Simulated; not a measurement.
Input of a run:

Contents of input.yaml:

```yaml
crystal:
  lattice:
    - [0.0, 2.838190747, 2.838190747]
    - [2.838190747, 0.0, 2.838190747]
    - [2.838190747, 2.838190747, 0.0]
  atoms:
    - { symbol: Lu, position: [0.5, 0.5, 0.5] }
    - { symbol: As, position: [0.0, 0.0, 0.0] }
kpoints:
  mp_grid: { grid: [6, 6, 6] }
  band_path:
    path:
      - [0.0, 0.0, 0.0]
      - [0.5, 0.0, 0.5]
      - [0.5, 0.25, 0.75]
      - [0.375, 0.375, 0.75]
      - [0.0, 0.0, 0.0]
      - [0.5, 0.5, 0.5]
      - [0.625, 0.25, 0.625]
      - [0.5, 0.25, 0.75]
    npoints: 6
scf:
  occupations: { method: fermi_dirac, width: 0.05 }
hamiltonian:
  xc: pbe
  pseudopotentials: { kind: all_electron, lapw: { basis_error: 0.001 } }
magnetization:
  noncollinear: true
  spin_orbit: true
output:
  forces: true
  stress: true
  eigenvalues: true
```

Potentials or basis: all-electron LAPW, relativistic spinors.

Run with:

```bash
$ dft run input.yaml --threads 1 --pin off --max-ram 3072MiB --backend cpu --events-out ev --progress --plain --runs-dir out
```

(1) What does it give for the band gap along the path?

(2) What does it give for the pressure?

## Answers

(1) none (metal or under the smearing width).

(2) 0.7 GPa.

Cost: the PBE band structure with spin-orbit coupling behind this (2 atoms in its input) took 72 s of wall time on one thread of Arm Neoverse V2, with a peak memory of 0.47 GiB. The host was shared with other jobs. The program was a development build.
